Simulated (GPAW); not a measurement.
MgZnO2 in GPAW: convergence with k mesh

Input of the first run (k mesh 2 × 2 × 1); the others differ in this setting and in those tied to it:

run.py

```python
from ase.dft.bandgap import bandgap
from ase.io import read, write
from ase.units import GPa
from gpaw import GPAW, PW

atoms = read('MgZnO2.xyz')

calc = GPAW(mode=PW(800),
            xc='PBE',
            kpts={'size': (2, 2, 1), 'gamma': True},
            occupations={'name': 'fermi-dirac', 'width': 0.05},
            nbands=30,
            convergence={'density': 1e-05, 'energy': 1e-05},
            maxiter=100,
            txt='gpaw.txt')
atoms.calc = calc
energy = atoms.get_potential_energy()
forces = atoms.get_forces()
stress = atoms.get_stress()
calc.write('gs.gpw')
write('result.traj', atoms)
print(f'Energy: {energy:.6f} eV')
print('Forces (eV/A):')
print(forces.round(4))
print('Stress (GPa):', (stress / GPa).round(3))
print('Fermi level:', round(calc.get_fermi_level(), 4), 'eV')
print(f'Gap: {bandgap(calc)[0]:.4f} eV, direct: {bandgap(calc, direct=True)[0]:.4f} eV')
```

File MgZnO2.xyz:

```xyz
4
Lattice="3.3057012125 0.0000000000 0.0000000000 -1.6528506062 2.8628212273 0.0000000000 0.0000000000 0.0000000000 5.2091000000" Properties=species:S:1:pos:R:3 pbc="T T T"
Zn     1.6528506064      0.9542737423      0.0165857744
Mg    -0.0000000001      1.9085474850      2.5875683340
O      1.6528506064      0.9542737423      2.0281318304
O     -0.0000000001      1.9085474850      4.5982392612
```

Potentials or basis: GPAW PAW data sets (gpaw-data 1.2.1), pw.

Command:

```sh
$ OMP_NUM_THREADS=1 python run.py
```

The cell comes from a database or a generator and needn't be the stable form of this composition.

Hardware: 1 thread of Intel(R) Xeon(R) 6975P-C (Granite Rapids) (shared host).

| k mesh | energy less the tightest run, at zero smearing (meV/atom) | pressure (GPa) | largest force (eV/Å) | gap on the mesh (eV) | SCF cycles | CPU time (s) | peak memory (GiB) |
| --- | --- | --- | --- | --- | --- | --- | --- |
| 2 × 2 × 1 | 117.98 | -0.91 | 0.089 | 1.622 | 11 | 5 | 0.18 |
| 3 × 3 × 2 | 19.44 | -0.45 | 0.045 | 1.689 | 11 | 7.9 | 0.18 |
| 4 × 4 × 2 | 4.28 | -0.58 | 0.039 | 1.712 | 11 | 10 | 0.19 |
| 5 × 5 × 3 | 0.87 | -0.59 | 0.034 | 1.719 | 11 | 14 | 0.19 |
| 6 × 6 × 3 | 0.34 | -0.59 | 0.033 | 1.721 | 11 | 19 | 0.2 |
| 7 × 7 × 4 | 0.09 | -0.58 | 0.033 | 1.722 | 11 | 28 | 0.21 |
| 8 × 8 × 5 | 0.03 | -0.58 | 0.033 | 1.722 | 11 | 39 | 0.23 |
| 10 × 10 × 6 | 0.01 | -0.58 | 0.033 | 1.722 | 11 | 71 | 0.29 |
| 12 × 12 × 7 | 0.00 | -0.58 | 0.033 | 1.722 | 11 | 110 | 0.38 |

Against the tightest run, the energy stays within 1 meV/atom from 5 × 5 × 3 on; the pressure stays within 0.1 GPa from 4 × 4 × 2 on; the largest force stays within 0.005 eV/Å from 5 × 5 × 3 on; the gap on the mesh stays within 0.01 eV from 5 × 5 × 3 on. Meshes of other sizes hit other points, so gaps and Fermi surfaces needn't settle smoothly. The tightest run that finished is the yardstick and may itself not be fully converged.

Caveat, for the tightest run too: an odd mesh through Γ misses points on the zone boundary, where band edges often lie.
